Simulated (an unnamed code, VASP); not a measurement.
This is a calculation of MgF2 for the unnamed code.

input.yaml

```yaml
crystal:
  lattice:
    - [3.2230767935, 0.0, 0.0]
    - [0.0, 1.4058591634, 3.4721706756]
    - [0.0, -1.4058591634, 3.4721706756]
  atoms:
    - { symbol: Mg, position: [0.5, 0.987118, 0.987118] }
    - { symbol: F, position: [0.5, 0.7001215, 0.7001215] }
    - { symbol: F, position: [0.0, 0.437761, 0.437761] }
hamiltonian:
  xc: pbe
  pseudopotentials: { kind: paw }
kpoints:
  mp_grid: { grid: [8, 10, 10] }
scf:
  occupations: { method: fermi_dirac, width: 0.05 }
output:
  forces: true
  stress: true
  eigenvalues: true
```

Potentials or basis: unnamed-code PAW.

Command:

```console
$ dft run input.yaml --threads 2 --pin off --max-ram 5120MiB --backend cpu --events-out ev --progress --plain --runs-dir out
```

Question: Translate it to VASP 6.6.1. Potentials there: VASP PAW PBE potentials, release 64 (Mg, F).

Answer: As run (the cutoff follows the program's own potentials):

The input INCAR:

```
PREC = Accurate
ENCUT = 520
EDIFF = 1E-7
ISMEAR = -1
SIGMA = 0.05
LREAL = F
LASPH = T
NELM = 80
ALGO = Normal
ISIF = 2
LWAVE = F
LCHARG = F
GGA = PE
NBANDS = 15
```

File KPOINTS:

```
regular mesh
0
Gamma
  8 10 10
```

File POSCAR:

```
MgF2
1.0
    3.2230767935      0.0000000000      0.0000000000
    0.0000000000      1.4058591634      3.4721706756
    0.0000000000     -1.4058591634      3.4721706756
Mg F
1 2
Direct
    0.5000000000      0.9871180000      0.9871180000
    0.5000000000      0.7001215000      0.7001215000
    0.0000000000      0.4377610000      0.4377610000
```

Potentials or basis: VASP PAW PBE potentials, release 64 (Mg, F).

The run is started by

```console
$ cat potpaw_PBE.64/Mg/POTCAR potpaw_PBE.64/F/POTCAR > POTCAR
$ mpirun -np 1 vasp_std > vasp.out
```

Both were run:

|  | VASP | unnamed code | unnamed code less VASP |
| --- | --- | --- | --- |
| gap on the k mesh at the Fermi level (eV) | 5.72 | 5.77 | +0.049 |
| least direct gap on the mesh (eV) | 6.27 | 6.32 | +0.048 |
| pressure (GPa) | 1.4 | 2.3 | +0.88 |
| largest component of the traceless stress (GPa) | 0.45 | 0.49 | +0.040 |
| rms of the force components (eV/Å) | 0.032 | 0.036 | +0.0044 |

Atom by atom the forces differ by 0.006 eV/Å (rms over components). The two sets of potentials don't hold the same shells in valence.

Caveats: the pressure holds a Pulay correction of +0.7 GPa for the finite cutoff (unnamed code). A k mesh can miss the band edges.

Time and hardware:

- unnamed code: 3.5 s of wall time on 2 threads of an Arm Neoverse V1, started by `dft run input.yaml --threads 2 --pin off --max-ram 5120MiB --backend cpu --events-out ev --progress --plain --runs-dir out`.

Each run was timed once on a host shared with other jobs, which can slow it. A time includes anything else that the run computed. The unnamed code was a development build.
